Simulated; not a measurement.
Property card for C

These are results of an electronic-structure code, DFT r2SCAN, scalar-relativistic, plane waves, PAW, not measurements.

Cutoff 500 eV; k points 18×18×6 on the computed 4-atom cell (Γ-centred); Gaussian smearing, width 0.10 eV; no spin polarisation.

The structure is relaxed at this level of theory with its symmetry kept. This form isn't the element's structure at ambient conditions.

```cif
data_structure
_symmetry_space_group_name_H-M 'P 1'
_symmetry_Int_Tables_number 1
_cell_length_a 2.4556
_cell_length_b 2.4556
_cell_length_c 7.1156
_cell_angle_alpha 90.000
_cell_angle_beta 90.000
_cell_angle_gamma 119.983
_cell_volume 37.17
loop_
_atom_site_label
_atom_site_type_symbol
_atom_site_fract_x
_atom_site_fract_y
_atom_site_fract_z
_atom_site_occupancy
C1 C 0.08332 0.91668 0.74992 1
C2 C 0.58332 0.41668 0.25008 1
C3 C 0.91668 0.08332 0.25008 1
C4 C 0.41668 0.58332 0.74992 1
```

| Item | Value |
| --- | --- |
| Space group | Fmmm (No. 69) |
| Volume per atom | 62.7 bohr³ |
| Formation energy from the elements' standard states (uncorrected) | +0.002 eV/atom |
| Generalised Kohn–Sham band gap | zero, with almost no states at the Fermi level |
| Density of states at the Fermi level | 0.00 states/eV per cell (so small that it hangs on the mesh: a semimetal, or crossings between mesh points) |
| Löwdin character within 0.5 eV of the Fermi level | C 2p 99 % |

Each cell of C holds layers, and where no dispersion correction was added their binding is poorly described.

Cost: 7 of the runs behind this (inputs of 4 atoms) needed 5.5 s to 4 min of wall time each (median 2.7 min), on one thread of AMD EPYC (Zen 3), where recorded. Of these: r2SCAN fixed-volume relaxation (4 runs), 2.1 to 3.1 min each; r2SCAN single point, 2.7 min; r2SCAN cell relaxation, 4 min. Each time covers all that its run computed. Some hosts were shared, and the program was a development build.
